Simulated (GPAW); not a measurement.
Runs of GPAW 26.7.0 on BaHCl. Symmetry: P4/nmm, No. 129, tetragonal system. Conventional cell: a = 4.408 Å, b = 4.408 Å, c = 7.202 Å, α = 90.00°, β = 90.00°, γ = 90.00°. Ba (site symmetry 4mm) is surrounded by 4 H at 2.69 Å. Cl (site symmetry 4mm) is surrounded by 5 Ba at 3.13 to 3.27 Å and 4 H at 3.35 Å. H (site symmetry -4m2) is surrounded by 4 Ba at 2.69 Å. 

```tsv
task	level	potentials or basis	cell	k mesh	band path	band points	gap on the mesh (eV)	pressure (GPa)	V0 of scaled cells (Å³/atom)	B0 (GPa)	largest force (eV/Å)
equation of state	PBEsol	PAW data sets generated in the run's folder for this functional, pw	as given	5 × 5 × 3	-	-	-	-	22.50	(a)	-
single point	PBE	GPAW PAW data sets (gpaw-data 1.2.1), pw	atoms moved at random, drawn with an rms of 0.05 Å	6 × 6 × 4	-	-	3.24	0.8	-	-	0.51
single point	PBE	GPAW PAW data sets (gpaw-data 1.2.1), pw	as given	6 × 6 × 4	-	-	3.29	0.8	-	-	(b)
equation of state	PBE	GPAW PAW data sets (gpaw-data 1.2.1), pw	as given	6 × 6 × 4	-	-	-	-	23.89	33	-
band structure	r2SCAN	GPAW PAW data sets (gpaw-data 1.2.1), pw	as given	5 × 5 × 3	GXMGZRAZ,XR,MA	80	3.87	(c)	-	-	0.36
```

Alike in all rows: no spin polarisation; cutoff (eV) 600; smearing fermi-dirac 0.05 eV.

Fill in the values left out.

(a) 38; (b) 0.38; (c) 0.4.

Caveats: spin-orbit coupling is left out, which moves the levels of the heavy elements (some runs); the cell was scaled at fixed shape and fractional positions, which overstates the stiffness of a crystal with free parameters, most of all of layers and chains (some runs); the PAW data sets were made with another functional, which shifts forces and pressure a little (some runs); the mesh misses the band edges, which the band path finds closer together (some runs).

A k mesh can miss the band edges, and the runs leave out spin-orbit coupling on Ba.

Wall time of the runs with 6 atoms in the input: PBE single point (2 runs), 70 s to 2.8 min each; PBEsol equation of state, 3.9 min; r2SCAN band structure, 9 min; PBE equation of state, 9.2 min. They ran on one thread of Arm Neoverse V2. This isn't a like-for-like benchmark. The hosts were shared with other jobs, which can slow a run.
